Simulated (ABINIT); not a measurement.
# HgSe (F-43m) in ABINIT: notebook

The runs below take HgSe through band structure, equation of state, with LDA-Teter, LDA-VWN, LDA, AM05.

All numbers are computed with ABINIT 10.8.3 (patched build); they aren't measurements. Logs are shortened: lines on timing, memory, paths and dates and some standing lists are left out, and cuts for length are marked. The log counts tension as positive stress, the text compression.

**The experiment to reproduce.**

From “The pseudo-binary mercury chalcogenide alloy HgSe0.7S0.3 at high pressure: a mechanism of the zinc blende/cinnabar reconstructive phase transition”, 2002, arxiv:cond-mat/0209548, for a bulk crystal of HgSe: bulk modulus 51.6 ± 0.2 GPa.

The runs below are set against these values where they give the same quantity.

### 1 Starting point

It takes space group F-43m (No. 216, cubic). Conventional cell: a = 6.078 Å, b = 6.078 Å, c = 6.078 Å, α = 90.00°, β = 90.00°, γ = 90.00°. Hg (site symmetry -43m) has 4 Se at 2.63 Å as nearest neighbours. Se (site symmetry -43m) is surrounded by 4 Hg at 2.63 Å.

### 2 Band structure, LDA-Teter

Input file run.abi:

```
# Datasets: ground state, then fixed potential
ndtset 2

# Pseudopotentials
pp_dirpath "./"
pseudos "Hg.LDA_PW-JTH.xml, Se.LDA_PW-JTH.xml"

# Structure
acell 8.1216555201 8.1216555201 8.1216555201
rprim
     0.0000000000     0.7071067812     0.7071067812
     0.7071067812     0.0000000000     0.7071067812
     0.7071067812     0.7071067812     0.0000000000
ntypat 2
znucl 80 34
natom 2
typat 1 2
xcart
     0.0000000000     0.0000000000     0.0000000000
     8.6143165391     8.6143165391     8.6143165391

# Plane-wave basis
ecut 20.0
pawecutdg 40.0

# Exchange and correlation
ixc 1

# Bands and occupations
occopt 3
tsmear 0.05 eV

# SCF cycle
nstep 100

# Output
iomode 3
prtwf 0
prteig 0
prtebands 0
enunit 1
prtden1 1
prtvha1 1
prtvclmb1 1
prtpot1 1

# Dataset 1
kptopt1 1
ngkpt1 8 8 8
nshiftk1 1
shiftk1 0.0 0.0 0.0
nband1 13
tolvrs1 1.0e-9

# Dataset 2: bands along G-X-W-K-G-L-U-W-L-K
iscf2 -2
getden2 1
nband2 17
nbdbuf2 2
tolwfr2 1.0e-12
kptopt2 -9
ndivsm2 6
prteig2 1
kptbounds2
     0.0000000000     0.0000000000     0.0000000000
     0.5000000000     0.0000000000     0.5000000000
     0.5000000000     0.2500000000     0.7500000000
     0.3750000000     0.3750000000     0.7500000000
     0.0000000000     0.0000000000     0.0000000000
     0.5000000000     0.5000000000     0.5000000000
     0.6250000000     0.2500000000     0.6250000000
     0.5000000000     0.2500000000     0.7500000000
     0.5000000000     0.5000000000     0.5000000000
     0.3750000000     0.3750000000     0.7500000000
```

Potentials or basis: JTH PAW LDA v2.0.

Command:

```console
$ abinit run.abi > log 2>&1
```

run.abo:

```text
.Version 10.8.3 of ABINIT
 DATASET    1 : space group F-4 3 m (#216); Bravais cF (face-center cubic)
================================================================================
 Values of the parameters that define the memory need for DATASET  1.
     intxc =       0    ionmov =       0      iscf =      17    lmnmax =      18
     lnmax =       6     mgfft =      36  mpssoang =       3    mqgrid =    3001
     natom =       2  nloc_mem =       2    nspden =       1   nspinor =       1
    nsppol =       1      nsym =      24    n1xccc =       1    ntypat =       2
    occopt =       3   xclevel =       1
       mpw =        1634          nfft =       46656          nkpt =          29
 PAW method is used; the additional fine FFT grid is defined by:
   mgfftf=        48    nfftf =    110592
================================================================================
================================================================================

 DATASET    2 : space group F-4 3 m (#216); Bravais cF (face-center cubic)
================================================================================
 Values of the parameters that define the memory need for DATASET  2.
     intxc =       0    ionmov =       0      iscf =      -2    lmnmax =      18
     lnmax =       6     mgfft =      36  mpssoang =       3    mqgrid =    3001
     natom =       2  nloc_mem =       2    nspden =       1   nspinor =       1
    nsppol =       1      nsym =      24    n1xccc =       1    ntypat =       2
    occopt =       3   xclevel =       1
       mpw =        1639          nfft =       46656          nkpt =         103
 PAW method is used; the additional fine FFT grid is defined by:
   mgfftf=        48    nfftf =    110592
================================================================================
================================================================================

--------------------------------------------------------------------------------
------------- Echo of variables that govern the present computation ------------
--------------------------------------------------------------------------------
 -outvars: echo values of preprocessed input variables --------
            acell      8.1216555201E+00  8.1216555201E+00  8.1216555201E+00 Bohr
              amu      2.00590000E+02  7.89600000E+01
             ecut      2.00000000E+01 Hartree
           enunit           1
           getden1          0
           getden2          1
             iscf1         17
             iscf2         -2
                       outvar_i_n : Printing only first  50 k-points.
           jdtset        1    2
                       outvar_i_n : Printing only first  50 k-points.
           kptopt1          1
           kptopt2         -9
         kptrlatt        8    0    0      0    8    0      0    0    8
          kptrlen1     6.49732442E+01
          kptrlen2     3.00000000E+01
            natom           2
            nband1         13
            nband2         17
           nbdbuf1          0
           nbdbuf2          2
           ndtset           2
           ndivsm1          0
           ndivsm2          6
            ngfft          36      36      36
          ngfftdg          48      48      48
             nkpt1         29
             nkpt2        103
            nstep         100
             nsym          24
           ntypat           2
           occopt           3
        pawecutdg      4.00000000E+01 Hartree
        prtebands           0
           prteig1          0
           prteig2          1
           prtpot1          1
           prtpot2          0
         prtvclmb1          1
         prtvclmb2          0
           prtvha1          1
           prtvha2          0
            prtwf           0
            rprim      0.0000000000E+00  7.0710678120E-01  7.0710678120E-01
                       7.0710678120E-01  0.0000000000E+00  7.0710678120E-01
                       7.0710678120E-01  7.0710678120E-01  0.0000000000E+00
           shiftk1     0.00000000E+00  0.00000000E+00  0.00000000E+00
           shiftk2     5.00000000E-01  5.00000000E-01  5.00000000E-01
[... 275 lines left out ...]
  is sufficient for exact treatment of convolution.
  Such a large boxcut is a waste : you could raise ecut
  e.g. ecut=   24.239610 Hartrees makes boxcut=2

 Fine grid specifications (used for densities):

 getcut: wavevector=  0.0000  0.0000  0.0000  ngfft=  48  48  48
         ecut(hartree)=     40.000   => boxcut(ratio)=   2.07588
--------------------------------------------------------------------------------

================================================================================
 Non-SCF case, kpt    1 (  0.00000  0.00000  0.00000), residuals and eigenvalues=
  8.27E-13  4.95E-13  5.17E-13  5.02E-13  9.73E-13  5.01E-13  3.20E-13  2.43E-13
  8.98E-13  3.19E-13  8.63E-13  7.06E-13  3.45E-13  5.63E-13  6.49E-13  1.59E-11
  4.27E-13
 -4.5624E-01 -2.2212E-01 -2.2212E-01 -2.2212E-01 -1.9451E-01 -1.9451E-01
 -7.4552E-04  4.1914E-02  4.1914E-02  4.1914E-02  2.4009E-01  2.4009E-01
  2.4009E-01  3.4503E-01  4.6141E-01  4.6141E-01  4.7400E-01
 Non-SCF case, kpt    2 (  0.02941  0.00000  0.02941), residuals and eigenvalues=
  9.71E-13  8.47E-13  7.28E-13  9.25E-13  9.14E-13  6.71E-13  9.52E-13  9.93E-13
  7.19E-13  6.71E-13  3.31E-13  6.81E-13  7.86E-13  6.83E-13  9.37E-13  1.69E-08
  7.78E-10
[... 696 lines left out ...]
 Non-SCF case, kpt  102 (  0.38750  0.38750  0.72500), residuals and eigenvalues=
  9.16E-13  8.72E-13  9.60E-13  7.01E-13  9.96E-13  2.34E-13  9.18E-13  9.74E-13
  9.75E-13  7.62E-13  6.77E-13  5.14E-13  7.93E-13  6.64E-13  8.28E-13  4.52E-10
  6.74E-07
 -4.3330E-01 -2.1388E-01 -2.0743E-01 -1.9972E-01 -1.9273E-01 -1.7635E-01
 -1.5362E-01 -6.6753E-02 -2.4996E-02  1.4468E-01  2.0813E-01  3.1793E-01
  3.3392E-01  3.4900E-01  4.5772E-01  5.3516E-01  5.7933E-01
 Non-SCF case, kpt  103 (  0.37500  0.37500  0.75000), residuals and eigenvalues=
  7.15E-13  4.64E-13  6.07E-13  6.71E-13  7.50E-13  7.35E-13  6.58E-13  8.59E-13
  4.99E-13  6.29E-13  4.30E-13  7.06E-13  9.28E-13  6.37E-13  6.88E-13  9.65E-12
  9.45E-06
 -4.3297E-01 -2.1395E-01 -2.0666E-01 -2.0057E-01 -1.9242E-01 -1.7532E-01
 -1.5422E-01 -6.6536E-02 -2.8265E-02  1.4488E-01  2.0146E-01  3.2661E-01
  3.4157E-01  3.4498E-01  4.6332E-01  5.3764E-01  5.7008E-01

--- !ResultsGS
iteration_state: {dtset: 2, }
comment   : Summary of ground state results
lattice_vectors:
- [  0.0000000,   5.7428777,   5.7428777, ]
- [  5.7428777,   0.0000000,   5.7428777, ]
- [  5.7428777,   5.7428777,   0.0000000, ]
lattice_lengths: [   8.12166,    8.12166,    8.12166, ]
lattice_angles: [ 60.000,  60.000,  60.000, ] # degrees, (23, 13, 12)
lattice_volume:   3.7880761E+02
convergence: {deltae:  0.000E+00, res2:  0.000E+00, residm:  9.997E-13, diffor:  0.000E+00, }
etotal    :  -5.20736532E+01
entropy   :   0.00000000E+00
fermie    :   4.39085256E-02
cartesian_stress_tensor: null
pressure_GPa: null
xred      :
- [  0.0000E+00,   0.0000E+00,   0.0000E+00, Hg]
- [  7.5000E-01,   7.5000E-01,   7.5000E-01, Se]
cartesian_forces: null
force_length_stats: {min: null, max: null, mean: null, }
...

 Integrated electronic density in atomic spheres:
 ------------------------------------------------
 Atom  Sphere_radius  Integrated_density
    1        2.40020          9.97991712
    2        2.21132          3.90275780

================================================================================

 ----iterations are completed or convergence reached----

 Mean square residual over all n,k,spin=   68.566E-14; max=  99.967E-14
 reduced coordinates (array xred) for    2 atoms
       0.000000000000      0.000000000000      0.000000000000
       0.750000000000      0.750000000000      0.750000000000

 cartesian coordinates (angstrom) at end:
    1      0.00000000000000     0.00000000000000     0.00000000000000
    2      4.55849999698319     4.55849999698319     4.55849999698319
 length scales=  8.121655520100  8.121655520100  8.121655520100 bohr
              =  4.297795013126  4.297795013126  4.297795013126 angstroms
 Eigenvalues (   eV  ) for nkpt= 103  k points:
 kpt#   1, nband= 17, wtk=  1.00000, kpt=  0.0000  0.0000  0.0000 (reduced coord)
 -12.41481   -6.04423   -6.04423   -6.04423   -5.29291   -5.29291   -0.02029    1.14054
   1.14054    1.14054    6.53313    6.53313    6.53313    9.38878   12.55559   12.55559
  12.89812
 kpt#   2, nband= 17, wtk=  1.00000, kpt=  0.0294  0.0000  0.0294 (reduced coord)
 -12.40963   -6.04474   -6.04083   -6.04083   -5.29446   -5.29192   -0.10502    1.11444
   1.11444    1.23075    6.45636    6.56450    6.56450    9.49675   12.13401   12.55806
  12.92882
 kpt#   3, nband= 17, wtk=  1.00000, kpt=  0.0588  0.0000  0.0588 (reduced coord)
 -12.39426   -6.04608   -6.03064   -6.03064   -5.29898   -5.28896   -0.30834    1.03839
   1.03839    1.44970    6.25581    6.65665    6.65665    9.78911   11.56242   12.56570
  13.02071
 kpt#   4, nband= 17, wtk=  1.00000, kpt=  0.0882  0.0000  0.0882 (reduced coord)
 -12.36912   -6.04770   -6.01384   -6.01384   -5.30614   -5.28413   -0.56365    0.91838
   0.91838    1.72834    5.98757    6.80430    6.80430   10.19611   11.02014   12.57781
  13.17285
 kpt#   5, nband= 17, wtk=  1.00000, kpt=  0.1176  0.0000  0.1176 (reduced coord)
[... 381 lines left out ...]
  -0.45395    3.79783    5.97534    8.13176    8.56204   10.10890   12.36512   13.69347
  14.94465
 kpt# 101, nband= 17, wtk=  1.00000, kpt=  0.4000  0.4000  0.7000 (reduced coord)
 -11.80543   -5.82189   -5.67281   -5.41384   -5.25010   -4.84199   -4.16115   -1.74568
  -0.57318    3.89609    5.82637    8.35278    8.83621    9.77720   12.37688   14.22532
  15.32203
 kpt# 102, nband= 17, wtk=  1.00000, kpt=  0.3875  0.3875  0.7250 (reduced coord)
 -11.79073   -5.81989   -5.64455   -5.43470   -5.24452   -4.79872   -4.18009   -1.81644
  -0.68018    3.93705    5.66350    8.65131    9.08652    9.49670   12.45509   14.56242
  15.76424
 kpt# 103, nband= 17, wtk=  1.00000, kpt=  0.3750  0.3750  0.7500 (reduced coord)
 -11.78184   -5.82197   -5.62364   -5.45784   -5.23610   -4.77064   -4.19656   -1.81053
  -0.76912    3.94236    5.48203    8.88759    9.29452    9.38733   12.60768   14.62995
  15.51272

== END DATASET(S) ==============================================================
================================================================================

 -outvars: echo values of variables after computation  --------
            acell      8.1216555201E+00  8.1216555201E+00  8.1216555201E+00 Bohr
           etotal1    -5.2073653187E+01
            fcart1    -0.0000000000E+00 -0.0000000000E+00 -0.0000000000E+00
                      -0.0000000000E+00 -0.0000000000E+00 -0.0000000000E+00
            rprim      0.0000000000E+00  7.0710678120E-01  7.0710678120E-01
                       7.0710678120E-01  0.0000000000E+00  7.0710678120E-01
                       7.0710678120E-01  7.0710678120E-01  0.0000000000E+00
           strten1     7.9611100357E-06  7.9611100357E-06  7.9611100357E-06
                       0.0000000000E+00  0.0000000000E+00  0.0000000000E+00
           xangst      0.0000000000E+00  0.0000000000E+00  0.0000000000E+00
                       4.5584999970E+00  4.5584999970E+00  4.5584999970E+00
             xred      0.0000000000E+00  0.0000000000E+00  0.0000000000E+00
                       7.5000000000E-01  7.5000000000E-01  7.5000000000E-01
 Calculation completed.
```

Run time: 2.6 min. Hardware: 1 thread of Arm Neoverse V1, shared host; peak memory 0.13 GiB.

What came out:

```
Free energy                                           : -1416.9963 eV
Pressure                                              : -0.2 GPa
Band gap on the k mesh                                : none (metal or under the smearing width)
Valence electrons inside the program's atomic spheres : Hg 9.98; Se 3.90
```

Levels at the corners of the path, in eV from the Fermi level:
| point | band 6 | band 7 | band 8 | band 9 | band 10 | band 11 | band 12 | band 13 |
| --- | --- | --- | --- | --- | --- | --- | --- | --- |
| Γ | -6.49 | -1.22 | -0.05 | -0.05 | -0.05 | 5.34 | 5.34 | 5.34 |
| X | -6.13 | -5.22 | -2.39 | -2.39 | 2.61 | 2.74 | 8.18 | 9.66 |
| W | -5.87 | -5.44 | -2.86 | -2.52 | 3.49 | 4.93 | 5.88 | 7.22 |
| K | -5.97 | -5.39 | -3.01 | -1.96 | 2.75 | 4.29 | 7.69 | 8.10 |
| Γ | -6.49 | -1.22 | -0.05 | -0.05 | -0.05 | 5.34 | 5.34 | 5.34 |
| L | -6.17 | -5.67 | -1.04 | -1.04 | 0.89 | 6.11 | 6.11 | 6.73 |
| U | -5.97 | -5.39 | -3.01 | -1.96 | 2.75 | 4.29 | 7.69 | 8.10 |
| W | -5.87 | -5.44 | -2.86 | -2.52 | 3.49 | 4.93 | 5.88 | 7.22 |
| L | -6.17 | -5.67 | -1.04 | -1.04 | 0.89 | 6.11 | 6.11 | 6.73 |
| K | -5.97 | -5.39 | -3.01 | -1.96 | 2.75 | 4.29 | 7.69 | 8.10 |

Caveat: spin-orbit coupling is left out, which moves the levels of the heavy elements.

### 3 Band structure, LDA-VWN

Input file run.abi:

```
ndtset 2

pp_dirpath "./"
pseudos "Hg.LDA_PW-JTH.xml, Se.LDA_PW-JTH.xml"

acell 3*1.0
rprim
     0.0000000000     5.7428776927     5.7428776927
     5.7428776927     0.0000000000     5.7428776927
     5.7428776927     5.7428776927     0.0000000000
ntypat 2
znucl 80 34
natom 2
typat 1 2
xred
     0.0000000000     0.0000000000     0.0000000000
     0.7500000000     0.7500000000     0.7500000000

ecut 20.0
pawecutdg 40.0

ixc -1007

occopt 3
tsmear 0.05 eV

nstep 100

iomode 3
prtwf 0
prteig 0
prtebands 0
prtden1 1
prtvha1 1
prtvclmb1 1
prtpot1 1

kptopt1 1
ngkpt1 8 8 8
nshiftk1 1
shiftk1 0.0 0.0 0.0
nband1 13
tolvrs1 1.0e-9

iscf2 -2
getden2 1
nband2 17
nbdbuf2 2
tolwfr2 1.0e-12
kptopt2 -9
ndivsm2 5
prteig2 1
kptbounds2
     0.0000000000     0.0000000000     0.0000000000
     0.5000000000     0.0000000000     0.5000000000
     0.5000000000     0.2500000000     0.7500000000
     0.3750000000     0.3750000000     0.7500000000
     0.0000000000     0.0000000000     0.0000000000
     0.5000000000     0.5000000000     0.5000000000
     0.6250000000     0.2500000000     0.6250000000
     0.5000000000     0.2500000000     0.7500000000
     0.5000000000     0.5000000000     0.5000000000
     0.3750000000     0.3750000000     0.7500000000
```

Potentials or basis: JTH PAW LDA v2.0.

Command:

```console
$ abinit run.abi > log 2>&1
```

Run time: 2.3 min. Hardware: 1 thread of Arm Neoverse V1, shared host; peak memory 0.12 GiB.

The run converged. Its results:

```yaml
Free_energy: -1417.1756 eV
Pressure: -0.3 GPa
Band_gap_on_the_k_mesh: none (metal or under the smearing width)
Valence_electrons_inside_the_program's_atomic_spheres: Hg 9.98; Se 3.90
```

Levels at the corners of the path, in eV from the Fermi level:
| point | band 6 | band 7 | band 8 | band 9 | band 10 | band 11 | band 12 | band 13 |
| --- | --- | --- | --- | --- | --- | --- | --- | --- |
| Γ | -6.49 | -1.21 | -0.05 | -0.05 | -0.05 | 5.34 | 5.34 | 5.34 |
| X | -6.13 | -5.22 | -2.39 | -2.39 | 2.61 | 2.75 | 8.19 | 9.67 |
| W | -5.87 | -5.44 | -2.86 | -2.52 | 3.49 | 4.93 | 5.88 | 7.23 |
| K | -5.97 | -5.39 | -3.00 | -1.96 | 2.75 | 4.29 | 7.70 | 8.10 |
| Γ | -6.49 | -1.21 | -0.05 | -0.05 | -0.05 | 5.34 | 5.34 | 5.34 |
| L | -6.17 | -5.67 | -1.04 | -1.04 | 0.89 | 6.11 | 6.11 | 6.74 |
| U | -5.97 | -5.39 | -3.00 | -1.96 | 2.75 | 4.29 | 7.70 | 8.10 |
| W | -5.87 | -5.44 | -2.86 | -2.52 | 3.49 | 4.93 | 5.88 | 7.23 |
| L | -6.17 | -5.67 | -1.04 | -1.04 | 0.89 | 6.11 | 6.11 | 6.74 |
| K | -5.97 | -5.39 | -3.00 | -1.96 | 2.75 | 4.29 | 7.70 | 8.10 |

Caveat: spin-orbit coupling is left out, which moves the levels of the heavy elements.

### 4 Equation of state, LDA-Teter

Input file run.abi:

```
# Datasets: one volume each
ndtset 7
getwfk -1
scalecart1 3*0.9795861087
scalecart2 3*0.9864848297
scalecart3 3*0.9932883884
scalecart4 3*1.0000000000
scalecart5 3*1.0066227096
scalecart6 3*1.0131594038
scalecart7 3*1.0196128224

# Pseudopotentials
pp_dirpath "./"
pseudos "Hg.LDA_PW-JTH.xml, Se.LDA_PW-JTH.xml"

# Structure
acell 8.1216555201 8.1216555201 8.1216555201
rprim
     0.0000000000     0.7071067812     0.7071067812
     0.7071067812     0.0000000000     0.7071067812
     0.7071067812     0.7071067812     0.0000000000
ntypat 2
znucl 80 34
natom 2
typat 1 2
xred
     0.0000000000     0.0000000000     0.0000000000
     0.7500000000     0.7500000000     0.7500000000

# Plane-wave basis
ecut 544.227725 eV
pawecutdg 40.0

# k points
kptopt 1
ngkpt 8 8 8
nshiftk 1
shiftk 0.0 0.0 0.0

# Exchange and correlation
ixc 1

# Bands and occupations
nband 13
occopt 3
tsmear 0.00183747

# SCF cycle
nstep 100
tolvrs 1.0e-9

# Output
iomode 3
prtwf 1
prtden 0
prteig 0
prtebands 0
enunit 2
```

Command:

```console
$ abinit run.abi > log 2>&1
```

It took 3.3 min on 1 thread of Arm Neoverse V1, shared host; peak memory 0.15 GiB.

The run converged. Its results:

- Equilibrium volume: 27.99 Å³/atom
- Bulk modulus: 58 GPa
- Pressure derivative of the bulk modulus: 5.0

Energy against volume, from the lowest point:
| volume (Å³/atom) | energy (meV/atom) |
| --- | --- |
| 26.383 | 18.81 |
| 26.944 | 7.62 |
| 27.505 | 1.55 |
| 28.067 | 0.00 |
| 28.628 | 2.45 |
| 29.189 | 8.44 |
| 29.751 | 17.59 |

Caveat: pressures at fixed basis lie under the slope of the energies. The run has no spin-orbit coupling, so splittings on Hg are missing.

(Continued in part 2 of 2.)
